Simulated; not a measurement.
**CaF₂: hydrostatic pressure series**

Theory: DFT LDA, scalar-relativistic, plane waves, PAW. (420 eV cutoff, 4×6×4 k-mesh, Gaussian smearing of 0.02 eV, no spin polarisation)

Starting point, cell and atoms relaxed:

```
CELL_PARAMETERS angstrom
5.79589 0.00000 0.00000
0.00000 3.47858 0.00000
0.00000 0.00000 6.83604
ATOMIC_POSITIONS crystal
Ca 0.24907 0.25000 0.88720
Ca 0.75093 0.75000 0.11280
Ca 0.74907 0.25000 0.61280
Ca 0.25093 0.75000 0.38720
F 0.47720 0.25000 0.16575
F 0.52280 0.75000 0.83425
F 0.97720 0.25000 0.33425
F 0.02280 0.75000 0.66575
F 0.64286 0.75000 0.42696
F 0.35714 0.25000 0.57304
F 0.14286 0.75000 0.07304
F 0.85714 0.25000 0.92696
```

Cell and atoms are relaxed at each pressure within the symmetry of the start, at zero temperature, so transitions that lower the symmetry aren't seen. The k-mesh given is that at zero pressure and may differ at others. a, b and c are the lengths of the cell vectors above. ΔH is E + PV over the energy at zero pressure. Gaps are Kohn–Sham gaps over the whole zone.

```
P (GPa) V (Å³/atom) V/V0  a (Å) b (Å) c (Å)  ΔH (eV/atom) gap (eV)
     -3        11.88  1.035  5.857  3.529  6.899        -0.219      7.79
      0        11.49  1.000  5.796  3.479  6.836         0.000      7.99
      3        11.17  0.972  5.739  3.440  6.788         0.212      8.03
      8        10.73  0.934  5.654  3.387  6.724         0.553      8.09
     15        10.26  0.893  5.548  3.334  6.654         1.011      8.12
     30         9.50  0.828  5.353  3.261  6.534         1.934      8.20
```

This form isn't the usual stable structure of the compound.

Timing: 11 of the runs behind this (inputs of 12 atoms) needed 21 to 68 s of wall time each (median 30 s), on 2 threads of virtual AMD Turin (Zen 5). Among them: LDA cell relaxation, 68 s. Launch command: `dft run input.yaml --threads 2 --pin off --max-ram 5120MiB --backend cpu --events-out ev --progress --plain --runs-dir out`. The hosts were shared with other jobs. The program was a development build.
